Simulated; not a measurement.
GdCu5, relaxation

input.yaml:

```yaml
crystal:
  lattice:
    - [5.07378421, 0.0, 0.0]
    - [-5.07378421, 8.78805755, 0.0]
    - [0.0, 0.0, 4.17245328]
  atoms:
    - { symbol: Cu, position: [0.5, 0.0, 0.5] }
    - { symbol: Cu, position: [0.5, 0.5, 0.5] }
    - { symbol: Cu, position: [0.5, 0.25, 0.5] }
    - { symbol: Cu, position: [0.5, 0.75, 0.5] }
    - { symbol: Cu, position: [0.0, 0.25, 0.5] }
    - { symbol: Cu, position: [0.0, 0.75, 0.5] }
    - { symbol: Cu, position: [0.3333, 0.33335, 0.0] }
    - { symbol: Cu, position: [0.3333, 0.83335, 0.0] }
    - { symbol: Cu, position: [0.6666, 0.16665, 0.0] }
    - { symbol: Cu, position: [0.6666, 0.66665, 0.0] }
    - { symbol: Gd, position: [0.0, 0.0, 0.0] }
    - { symbol: Gd, position: [0.0, 0.5, 0.0] }
  symmetry: { detect: false, time_reversal: true }
kpoints:
  mp_grid: { grid: [4, 2, 5], shift: [0, 0, 0] }
magnetization:
  spin_polarized: true
scf:
  occupations: { method: fermi_dirac }
  lower_state_search: "off"
hamiltonian:
  pseudopotentials: { kind: paw }
  xc: pbe
basis:
  ecutwfc: 420
  fft_grid_basis: typed
relax:
  max_steps: 40
  cell: { p_target: 5.0 }
output:
  forces: true
  stress: true
  eigenvalues: true
  bader: true
  populations: true
  elf: true
  write_potential: true
  volumetric_format: npy
  dos:
    e_range: [-12, 8]
    de: 0.05
    projected: { site_lists: { Cu: [Cu], Gd: [Gd] } }
  write_density: true
checkpoint:
  read: saved_state
```

The command:

```bash
dft run input.yaml --threads 2 --pin off --max-ram 4096MiB --backend cpu --events-out ev --progress --plain --runs-dir out
```

Origin of the cell: a database entry, scaled a little.

The smearing width isn't typed, so it takes its default of 0.1 eV.

The saved state is a converged single point of the same cell, with its larger moments on Gd11 up, Gd12 up.

The program first moved the atoms by about 0.01 Å at random, to leave a saddle point that the symmetry would hold.

Excerpt of the output:

```
SCF iter   1: F=—  HF=-84918.311431 eV  Δρ=3.56e-3  dr2=1.02e-2  dr2_m=5.22e-3  M=14.737 μB ∫|m|=14.749 μB
SCF iter   2: F=—  HF=-84918.337188 eV  Δρ=2.52e-3  dr2=4.92e-3  dr2_m=3.24e-3  M=14.769 μB ∫|m|=14.780 μB
SCF iter   3: F=—  HF=-84918.368421 eV  Δρ=2.43e-3  dr2=2.16e-2  dr2_m=6.86e-4  M=14.883 μB ∫|m|=14.892 μB  recentre
SCF iter   4: F=—  HF=-84918.365186 eV  Δρ=6.29e-4  dr2=4.78e-4  dr2_m=3.15e-4  M=14.882 μB ∫|m|=14.890 μB
SCF iter   5: F=—  HF=-84918.365916 eV  Δρ=4.28e-4  dr2=5.28e-4  dr2_m=4.57e-5  M=14.925 μB ∫|m|=14.933 μB
SCF iter   6: F=—  HF=-84918.365918 eV  Δρ=1.03e-4  dr2=2.36e-5  dr2_m=4.03e-6  M=14.939 μB ∫|m|=14.948 μB
SCF iter   7: F=—  HF=-84918.366150 eV  Δρ=7.42e-5  dr2=2.16e-5  dr2_m=6.98e-7  M=14.942 μB ∫|m|=14.951 μB
SCF iter   8: F=—  HF=-84918.366149 eV  Δρ=3.72e-5  dr2=6.25e-6  dr2_m=3.85e-7  M=14.943 μB ∫|m|=14.951 μB
SCF iter   9: F=—  HF=-84918.366150 eV  Δρ=2.50e-5  dr2=3.50e-6  dr2_m=3.11e-8  M=14.944 μB ∫|m|=14.953 μB
SCF iter  10: F=—  HF=-84918.366150 eV  Δρ=7.95e-6  dr2=2.24e-7  dr2_m=9.49e-9  M=14.945 μB ∫|m|=14.954 μB
SCF iter  11: F=—  HF=-84918.366150 eV  Δρ=1.45e-5  dr2=9.49e-7  dr2_m=3.13e-9  M=14.945 μB ∫|m|=14.954 μB
SCF iter  12: F=-84918.366150 eV  HF=-84918.366150 eV  Δρ=3.39e-6  dr2=4.36e-8  dr2_m=2.12e-9  M=14.945 μB ∫|m|=14.954 μB
relax step   1: F+E_penalty+E_count = -84918.362546 eV  Δ(F+E_penalty+E_count) = +0.000e0 eV  max|allowed force component| = 1.340e-1 eV/Å  Δτ_max = 0.0000 Å  P = -1.753 GPa  Ω = 186.044 Å³ […]
relax step   2: F+E_penalty+E_count = -84918.316517 eV  Δ(F+E_penalty+E_count) = +4.603e-2 eV  max|allowed force component| = 8.169e-2 eV/Å  Δτ_max = 0.0199 Å  P = +3.845 GPa  Ω = 176.659 Å³ […]
relax step   3: F+E_penalty+E_count = -84918.285499 eV  Δ(F+E_penalty+E_count) = +3.102e-2 eV  max|allowed force component| = 3.609e-3 eV/Å  Δτ_max = 0.0098 Å  P = +4.955 GPa  Ω = 175.156 Å³ […]
relax step   4: F+E_penalty+E_count = -84918.288039 eV  Δ(F+E_penalty+E_count) = -2.540e-3 eV  max|allowed force component| = 1.018e-3 eV/Å  Δτ_max = 0.0011 Å  P = +4.997 GPa  Ω = 175.166 Å³ […]
relax step   5: F+E_penalty+E_count = -84918.281311 eV  Δ(F+E_penalty+E_count) = +6.728e-3 eV  max|allowed force component| = 1.002e-3 eV/Å  Δτ_max = 0.0000 Å  P = +5.029 GPa  Ω = 175.166 Å³  stress off target by 3.68e-2 GPa […]
WARN: the relaxation ended near the 8 symmetry operations of its rattled start. A stable structure does so, and so can a saddle point along a move or strain that wasn't checked. `relax.random […]
SCF 6 converged in 12 iterations: F = -84918.281311 eV  dr2 = 1.42e-11
basis re-selected at this cell: Δ(F+E_penalty+E_count) = +6.728e-3 eV, ΔP = +0.032 GPa vs the last step (what re-selecting the basis moved, of the pressure what is left beyond the Pulay corre […]
SCF converged after 12 iterations
Magnetization: 15.0236 μB (120.5118 up, 105.4882 down)
Absolute magnetization: 15.0326 μB (∫|ρ↑−ρ↓|, with the PAW one-centre terms)
Spin contamination: 0.1968 ħ² per cell (⟨S²⟩ above its minimum at these occupations)
Per-site moments (μB) at R_I (Å): [(0.046301, 1.024627), (0.046301, 1.024627), (0.046301, 1.024648), (0.046302, 1.024616), (0.046299, 1.024611), (0.046303, 1.024645), (0.029668, 1.024627), (0 […]
Free energy (F): -84918.281311 eV
Harris-Foulkes:  -84918.281311 eV  (|F-HF|=0.00e0)
Internal energy: -84917.984694 eV  (E = F + TS)
E sigma→0 (E₀):  -84918.133002 eV
Entropy (-TS):   -0.296617 eV (-24.718 meV/atom)
Fermi energy:    16.093983 eV
--- Per-component energies (eV) ---
  E_band       = -3688.226008
  E_kinetic    = 3810.459886
  E_local      = -48933.470708  (includes V_loc(G=0)·N_el)
  E_nonlocal   = 4448.908952
  E_hartree    = 21669.163537
  E_xc         = -1367.873772
  E_vxc        = -1669.174159  (∫ρ·V_xc dr)
  E_paw        = -29504.309619  (= ΣΔE_a)
  E_vpaw       = -4683.280058  (= ΣTr[D̂ρ^β])
  E_aug_tail   = 0.002939  (compensation charges beyond the density's cutoff)
  E_ewald      = -35040.865909
  E_smearing   = -0.296617  (= −TS)
  Σ components = -84918.281311   (vs F -84918.281311, Δ=0.00e0)
--- Forces (eV/Å), atoms counted from 1 ---
  atom   1  Cu     0.000139    -0.000437    -0.000454
  atom   2  Cu     0.000575     0.000300     0.000179
  atom   3  Cu     0.000009     0.000488     0.000158
  atom   4  Cu    -0.000061     0.000211     0.000374
  atom   5  Cu     0.000364     0.000162     0.000199
  atom   6  Cu     0.000143     0.000141    -0.000148
  atom   7  Cu    -0.000800    -0.000495    -0.000186
  atom   8  Cu    -0.000151     0.000174    -0.000048
  atom   9  Cu    -0.000686     0.000137     0.000086
  atom  10  Cu     0.000519    -0.000711    -0.000072
  atom  11  Gd    -0.000108     0.001002     0.000031
  atom  12  Gd     0.000056    -0.000971    -0.000119
  max |Σ_I F_I| component: 3.69e-7 eV/Å
--- Stress (GPa, compression-positive) ---
        5.036160       0.000394      -0.000010
        0.000394       5.036535       0.000013
       -0.000010       0.000013       5.013741
  P = ⅓ Tr σ = 5.0288 GPa (50.288 kbar)
--- Relaxed structure (4 steps of the walk, 4 accepted, 1 SCFs on fresh bases) ---
  F+E_penalty+E_count = -84918.281311 eV   max|allowed force component| = 1.002e-3 eV/Å   (the final SCF, on the basis selected at the relaxed cell)
  cell:  # Å, volume = 175.1664 Å³
    - [5.001682, -1.958e-5, 6.090e-7]
    - [-5.001716, 8.663148, -1.974e-6]
    - [5.008e-7, -6.481e-7, 4.042593]
  atoms:
    - { symbol: Cu, position: [0.500160, 0.000291, 0.500337] }
    - { symbol: Cu, position: [0.500123, 0.500285, 0.500313] }
    - { symbol: Cu, position: [0.500155, 0.250279, 0.500313] }
    - { symbol: Cu, position: [0.500138, 0.750284, 0.500309] }
    - { symbol: Cu, position: [0.000162, 0.250285, 0.500312] }
    - { symbol: Cu, position: [0.000142, 0.750287, 0.500327] }
    - { symbol: Cu, position: [0.333531, 0.333630, 0.000317] }
    - { symbol: Cu, position: [0.333502, 0.833622, 0.000325] }
    - { symbol: Cu, position: [0.666866, 0.166956, 0.000318] }
    - { symbol: Cu, position: [0.666809, 0.666968, 0.000318] }
    - { symbol: Gd, position: [0.000173, 0.000279, 0.000323] }
    - { symbol: Gd, position: [0.000170, 0.500306, 0.000329] }
--- Löwdin populations: 12 sites ---
  site symbol       q [e]    m [muB]
     0     Cu     18.7606     0.0413
     1     Cu     18.7606     0.0413
     2     Cu     18.7606     0.0413
     3     Cu     18.7606     0.0413
     4     Cu     18.7606     0.0413
     5     Cu     18.7606     0.0413
     6     Cu     18.7620     0.0210
     7     Cu     18.7619     0.0211
     8     Cu     18.7620     0.0210
     9     Cu     18.7619     0.0211
    10     Gd     18.3842     7.2973
    11     Gd     18.3842     7.2973
  spilling = 0.007169 (of n_electrons = 226.000000)
--- Bader charges: 12 sites ---
  site symbol  charge [e]  shift [e]    m [muB]
     0     Cu     -0.2668     0.0000     0.0881
     1     Cu     -0.2668     0.0000     0.0881
     2     Cu     -0.2668     0.0000     0.0881
     3     Cu     -0.2667     0.0000     0.0881
     4     Cu     -0.2668     0.0000     0.0881
     5     Cu     -0.2668     0.0000     0.0881
     6     Cu     -0.3257     0.0000     0.0678
     7     Cu     -0.3257     0.0000     0.0678
     8     Cu     -0.3257     0.0000     0.0678
     9     Cu     -0.3257     0.0000     0.0678
    10     Gd      1.4517     0.0000     7.1120
    11     Gd      1.4517     0.0000     7.1120
  estimated error of the sums over rays = 6.6e-4 e
```

Before:

Space group P6/mmm (No. 191); the run's cell has a = 5.074 Å, b = 10.148 Å, c = 4.172 Å, α = 90.00°, β = 90.00°, γ = 120.00°. Shortest distances: Cu–Cu 2.54 Å, Cu–Gd 2.93 Å.

After:

Space group P6/mmm (No. 191); the run's cell has a = 5.002 Å, b = 10.003 Å, c = 4.043 Å, α = 90.00°, β = 90.00°, γ = 120.00°. Shortest distances: Cu–Cu 2.48 Å, Cu–Gd 2.89 Å.

```yaml
Enthalpy_lowered_by: 21.5 meV/atom
Volume_change: -5.85 %
Final_pressure: 5.03 GPa
Relaxation_steps_listed: 5
Site_moments_at_the_end_small_spheres_which_read_low: Gd11 +7.0, Gd12 +7.0 μB
Total_moment: 15.02 μB
```

Caveats: f shells without a U or exact exchange are poorly placed; no spin-orbit coupling, though heavy elements are present; the displaced walk ended near the symmetry of the start; the k mesh is coarse if the cell is a metal; the program displaced the start to leave a saddle point.

Time: 13 min on 2 threads of Arm Neoverse V2 (shared host), peak memory 1.1 GiB, from a saved density.
